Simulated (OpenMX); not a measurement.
AgI under changes of volume

One of the cells (29.933 Å³/atom); the others are scaled copies at fixed shape and fractional positions:

```
I Ag
1.0
     0.00000    3.10493    3.10493
     3.10493    0.00000    3.10493
     3.10493    3.10493    0.00000
I Ag
1 1
Direct
  0.50000 0.50000 0.50000
  0.00000 0.00000 0.00000
```


| Quantity | Value |
| --- | --- |
| Program | OpenMX 3.8.5 |
| Functional | PBE |
| Potentials or basis | OpenMX 2013 PBE set, I7.0-s3p2d2f1, Ag7.0-s3p2d2, fixed grid of 40 × 40 × 40 points |
| k mesh | 9 × 9 × 9 |
| Occupations | fermi-dirac, width 0.05 eV |
| Spin | no spin polarisation |

| volume (Å³/atom) | energy over the lowest point (meV/atom) | gap on the mesh (eV) |
| --- | --- | --- |
| 27.586 | 16.88 | 0.70 |
| 28.173 | ? | ? |
| 28.759 | 2.67 | 0.81 |
| 29.933 | 0.00 | 0.91 |
| 30.520 | 2.13 | 0.96 |
| 31.107 | 6.55 | 1.01 |

Q: What does the run at 28.173 Å³/atom give?

A: Energy over the lowest point 7.95 meV/atom; gap on the mesh 0.76 eV.

Worked out: A Birch-Murnaghan fit of order 3 (a polynomial in V^(-2/3)) to the other rows has its minimum at 29.66 Å³/atom with B0 = V·E''(V) = 34 GPa and B' = 4.2. It gives 8.19 meV/atom at 28.173 Å³/atom, against the run's 7.95. A straight line through the other rows of the gap, of slope 2.57 eV per unit of ln V, gives 0.76 eV, against the run's 0.76.

Energies are extrapolated to zero smearing.

Caveats: spin-orbit coupling is left out, which moves the levels of the heavy elements; an odd mesh through Γ misses points on the zone boundary, where band edges often lie; the basis of atomic orbitals isn't converged, which shifts pressures, moduli and gaps.

Time and hardware: 6 timed runs behind this (PBE single point; inputs of 2 atoms) took 1.9 to 2.7 min of wall time each (median 1.9 min), on one thread of Intel Xeon 6975P-C (Granite Rapids). Launch command: `openmx AgI.dat -nt 1 > AgI.std`. The hosts were shared with other jobs, which can slow a run.
